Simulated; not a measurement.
Crystal: KF (Carobbiite).

```
K F
1.0
     0.00000    2.67185    2.67185
     2.67185    0.00000    2.67185
     2.67185    2.67185    0.00000
K F
1 1
Direct
  0.00000 0.00000 0.00000
  0.50000 0.50000 0.50000
```

Base run:

```yaml
Program: an electronic-structure code
Functional: r2SCAN
Potentials_or_basis: all-electron LAPW, scalar-relativistic
Cutoff: 204 eV (chosen from the basis error)
Basis_error_allowed: 0.001 eV/atom
k_mesh: 9 × 9 × 9
Occupations: fermi-dirac, width 0.05 eV
Spin: no spin polarisation
```

Its results: band gap on the k mesh 6.83 eV, direct; pressure -0.5 GPa.

Task: The run is repeated on the same cell with these changes: functional from r2SCAN to PBEsol. What comes out?

Result: Band gap on the k mesh 6.04 eV, direct; pressure -0.7 GPa.

r2SCAN gives the wider gap, since meta-GGAs in the generalised Kohn-Sham scheme recover part of the derivative discontinuity.

Wall time of the runs with 2 atoms in the input: PBEsol band structure, 9.1 s; r2SCAN band structure, 11 s. They ran on one thread of Arm Neoverse V1. This isn't a like-for-like benchmark. The hosts were shared with other jobs. The program was a development build.
